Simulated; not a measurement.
# 25Mg NMR of the central transition in MgF₂

Cell: a computed structure from the Materials Project (it need not be an observed phase).

Space group Pnnm (No. 58); a = 4.6440, b = 4.7350, c = 3.0923 Å.

| site | Wyckoff | site symmetry | x | y | z |
| --- | --- | --- | --- | --- | --- |
| Mg | 2a | ..2/m | 0.5000 | 0.5000 | 0.5000 |
| F | 4g | ..m | 0.7858 | 0.1798 | 0.5000 |

One atom of each set is listed.

The numbers come from a DFT calculation (PBE, plane waves and PAW, scalar-relativistic, 420 eV cutoff, Γ-centred 4×4×6 k-points, Fermi–Dirac smearing 0.02 eV).

25Mg has I = 5/2 and Q = 199.4 mb (Pyykkö 2018); at 14.1 T its Larmor frequency is ν₀ = 36.8 MHz. Only the quadrupole interaction is simulated: positions count from each site's isotropic chemical shift, and shift anisotropy, dipolar and J coupling are left out.

Problem. What does the 25Mg spectrum (static powder) show for each site?

Solution. 

```csv
site,first shell,C_Q (MHz),η,P_Q (MHz),δ_QIS (ppm),breadth (kHz)
Mg,6 F at 2.02–2.03 Å,3.17,0.38,3.25,-46.8,11.5
```

δ_QIS = −(ν_Q²/30ν₀²)[I(I+1) − 3/4](1 + η²/3) × 10⁶ ppm with ν_Q = 3|C_Q|/[2I(2I−1)]; it falls as 1/B₀² in ppm, and the breadth as 1/B₀ in kHz.

The run took 4.8 s of wall time (4.8 s of CPU time) and 0.36 GiB at its peak, on 1 thread of Arm Neoverse V2 (aarch64; 8 cores open to the job, memory cap 3.0 GiB, no GPU), a shared host with a load of 0.5 a core.
